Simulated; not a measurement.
**How far is PAW off for RbH?**

```yaml
crystal:
  lattice:
    - [0.00000, 3.01850, 3.01850]
    - [3.01850, 0.00000, 3.01850]
    - [3.01850, 3.01850, 0.00000]
  atoms:
    - { symbol: Rb, position: [0.00000, 0.00000, 0.00000] }
    - { symbol: H, position: [0.50000, 0.50000, 0.50000] }
```

Atoms are numbered in the order listed.

The cell is COD entry 9008709, as deposited and not checked against the literature; nothing was relaxed.

All numbers are computed: DFT, PBEsol, PAW with the program's default frozen-core files, scalar-relativistic; DFT, PBEsol, all-electron LAPW, scalar-relativistic.

For PAW: a Γ-centred 9×9×9 k mesh, Fermi–Dirac smearing of 0.01 eV, cutoff 420 eV, no spin polarisation; the PAW files were made with PBE, and the program remakes their frozen cores for this functional. LAPW targets a basis error of 1 meV/atom. The runs share mesh, smearing and spin set-up. Plane-wave (PAW) pressures include the program's estimate of the Pulay term.

Stress and pressure are positive in compression.

Levels count from the top of the valence band.

PAW results:

```json
{"quantity": "pressure (GPa)", "PAW": "-0.62"}
{"quantity": "band gap (eV)", "PAW": "2.731"}
{"quantity": "highest filled level at X (eV)", "PAW": "-0.742"}
{"quantity": "lowest empty level at X (eV)", "PAW": "4.415"}
{"quantity": "highest filled level at W (eV)", "PAW": "-0.400"}
{"quantity": "lowest empty level at W (eV)", "PAW": "4.767"}
{"quantity": "highest filled level at Γ (eV)", "PAW": "-1.916"}
{"quantity": "lowest empty level at Γ (eV)", "PAW": "6.658"}
```

(1) What does full-potential LAPW give for the same quantities?

Answers

(1) 
| quantity | LAPW |
| --- | --- |
| pressure (GPa) | -0.62 |
| band gap (eV) | 2.730 |
| highest filled level at X (eV) | -0.742 |
| lowest empty level at X (eV) | 4.414 |
| highest filled level at W (eV) | -0.400 |
| lowest empty level at W (eV) | 4.766 |
| highest filled level at Γ (eV) | -1.916 |
| lowest empty level at Γ (eV) | 6.656 |

Timing: of two timed runs behind this (inputs of 2 atoms), the shorter took 2.8 s of wall time and the longer 3.2 s, on one thread of Arm Neoverse V1. Launch command: `dft run input.yaml --threads 1 --pin off --max-ram 2048MiB --backend cpu --events-out ev --progress --plain --runs-dir out`. The hosts were shared, and the program was a development build.
